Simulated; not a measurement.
**CuO under changes of volume**

One of the cells (10.163 Å³/atom); the others are scaled copies at fixed shape and fractional positions:

```xyz
4
Lattice="2.3446 -1.7134 0.0000 2.3446 1.7134 0.0000 -0.8605 0.0000 5.0594" Properties=species:S:1:pos:R:3 pbc="T T T"
Cu    1.1723    0.8457    0.0000
Cu    0.7420   -0.8457    2.5297
O     2.0724   -0.2841    1.2836
O     1.6421    0.2841    3.8133
```

```yaml
Program: an electronic-structure code
Functional: PBE
Potentials_or_basis: built-in PAW
Cutoff: "420 eV (not typed: the program's choice for these potentials)"
k_mesh: 10 × 10 × 5
Occupations: fermi-dirac, width 0.05 eV
Spin: no spin polarisation
```

```csv
volume (Å³/atom),energy over the lowest point (meV/atom),pressure (GPa),largest force (eV/Å)
9.553,51.05,19.0,0.960
9.756,30.14,14.1,0.888
9.959,15.20,9.7,0.821
10.163,5.54,5.7,0.759
10.366,0.64,2.2,0.724
10.569,0.00,-1.0,0.714
10.772,?,?,?
```

**Question.** What does the run at 10.772 Å³/atom give?

**Answer.** Energy over the lowest point 3.14 meV/atom; pressure -3.9 GPa; largest force 0.710 eV/Å.

Worked out: A Birch-Murnaghan fit of order 3 (a polynomial in V^(-2/3)) to the other rows has its minimum at 10.50 Å³/atom with B0 = V·E''(V) = 160 GPa and B' = 4.9 at fixed shape and positions, which overstates the stiffness. It gives 3.11 meV/atom at 10.772 Å³/atom, against the run's 3.14, and -dE/dV = -3.8 GPa, against -3.9.

Energies are extrapolated to zero smearing.

Caveats: the run has no spin polarisation.

Time and hardware: 7 timed runs behind this (PBE single point; inputs of 4 atoms) needed 5.9 to 8.8 s of wall time each (median 6.9 s), on 2 threads of Intel Xeon Platinum 8259CL (Skylake/Cascade Lake). Launch command: `dft run input.yaml --threads 2 --pin off --max-ram 5120MiB --backend cpu --events-out ev --progress --plain --runs-dir out`. The hosts were shared, so the times are rough. The program was a development build.
